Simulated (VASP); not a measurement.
Wanted: the native input for a VASP 6.6.1 run.

```
Task                   : atomic charges
Functional             : vdW-DF2
Potentials or basis    : VASP PAW PBE potentials, release 64 (Sn_d, S)
Cutoff                 : 520 eV
k mesh                 : 6 × 6 × 6
Occupations            : fermi-dirac, width 0.1 eV
Spin                   : no spin polarisation
Further INCAR settings : ALGO = Normal; EDIFF = 1e-06; NBANDS = 22
```

The structure of SnS lies in POSCAR:

```
SnS
1.0
    0.0000000000      2.9000000000      2.9000000000
    2.9000000000      0.0000000000      2.9000000000
    2.9000000000      2.9000000000      0.0000000000
Sn S
1 1
Direct
    0.5000000000      0.5000000000      0.5000000000
    0.0000000000      0.0000000000      0.0000000000
```

Measurements of this composition are mostly on another form, of space group No. 62.

One way to write it, as run:

INCAR

```
PREC = Accurate
ENCUT = 520
EDIFF = 1E-6
ISMEAR = -1
SIGMA = 0.1
LREAL = False
LASPH = True
NELM = 80
ALGO = Normal
ISIF = 2
LWAVE = False
LCHARG = True
GGA = ML
LUSE_VDW = True
AGGAC = 0.0
ZAB_VDW = -1.8867
LORBIT = 11
LELF = True
LVHAR = True
NBANDS = 22
```

KPOINTS

```
Automatic mesh
0
Gamma
  6 6 6
```

Potentials or basis: VASP PAW PBE potentials, release 64 (Sn_d, S).

Launch:

```bash
$ cat potpaw_PBE.64/Sn_d/POTCAR potpaw_PBE.64/S/POTCAR > POTCAR
$ mpirun -np 1 vasp_std > vasp.out
```

Results of the run:

* Pressure: 7.2 GPa
* Band gap on the k mesh: 0.34 eV, direct
* Valence electrons inside the program's atomic spheres: Sn 12.07; S 3.75

Caveat: the PAW data sets were made with another functional, which shifts forces and pressure a little; spin-orbit coupling is left out, which moves the levels of the heavy elements.

Run time: 29 s on 1 thread of Intel(R) Xeon(R) 6975P-C (Granite Rapids), on a shared host, peak memory 0.38 GiB.
